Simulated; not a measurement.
# AlAs: the effect of functional

AlAs:

```
CELL_PARAMETERS angstrom
0.00000 2.83040 2.83040
2.83040 0.00000 2.83040
2.83040 2.83040 0.00000
ATOMIC_POSITIONS crystal
As 0.75000 0.75000 0.75000
Al 0.00000 0.00000 0.00000
```

Alike in all runs:

| Property | Result |
| --- | --- |
| Program | unnamed code |
| Task | single point |
| Potentials or basis | all-electron PAW datasets made for the crystal |
| k mesh | 4 × 4 × 4 |
| Occupations | fermi-dirac, width 0.05 eV |
| Spin | no spin polarisation |

```csv
functional,cutoff,gap on the mesh (eV),pressure (GPa)
PBE,180 eV (chosen from the basis error),?,?
HSE06,340 eV (chosen from the basis error),2.09,1.2
PBE0,340 eV (chosen from the basis error),2.77,1.1
```

Task: What does the run with functional PBE give?

Result: gap on the mesh 1.42 eV; pressure 2.9 GPa.

Caveats: all runs use coarse meshes.

A k mesh can miss the band edges.

The runs don't all hold the same shells in valence.

Wall times with 2 atoms in the input: PBE single point, 11 s; HSE06 single point, 1.9 min; PBE0 single point, 2.1 min. They ran on one thread of Intel Xeon at 2.5 GHz (Skylake/Cascade Lake). This isn't a like-for-like benchmark. The hosts were shared, so the times are rough. The program was a development build.
